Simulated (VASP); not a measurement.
ZrH2: equation of state with PBE

The system is ZrH2.

```
Zr H
1.0
     0.00000    2.40923    2.40923
     2.40923    0.00000    2.40923
     2.40923    2.40923    0.00000
Zr H
1 2
Direct
  0.00000 0.00000 0.00000
  0.25000 0.25000 0.25000
  0.75000 0.75000 0.75000
```

The cell is a database's computed one.

```
Program                : VASP 6.6.1
Task                   : equation of state
Functional             : PBE
Potentials or basis    : VASP PAW PBE potentials, release 64 (Zr_sv, H)
Cutoff                 : 520 eV
k mesh                 : 10 × 10 × 10
Occupations            : fermi-dirac, width 0.05 eV
Spin                   : no spin polarisation
Further INCAR settings : ALGO = Normal; EDIFF = 1e-07; NBANDS = 14
```

```
Equilibrium volume                      : 9.28 Å³/atom
Bulk modulus                            : 133 GPa
Pressure derivative of the bulk modulus : 4.0
```

Energy against volume, from the lowest point:
```csv
volume (Å³/atom),energy (meV/atom)
8.763,12.90
8.950,5.00
9.136,0.83
9.323,0.00
9.509,2.23
9.696,7.19
9.882,14.65
```

All runs of the series together: 2.2 min on 1 thread of Intel(R) Xeon(R) Platinum 8488C (Sapphire Rapids) (shared host).
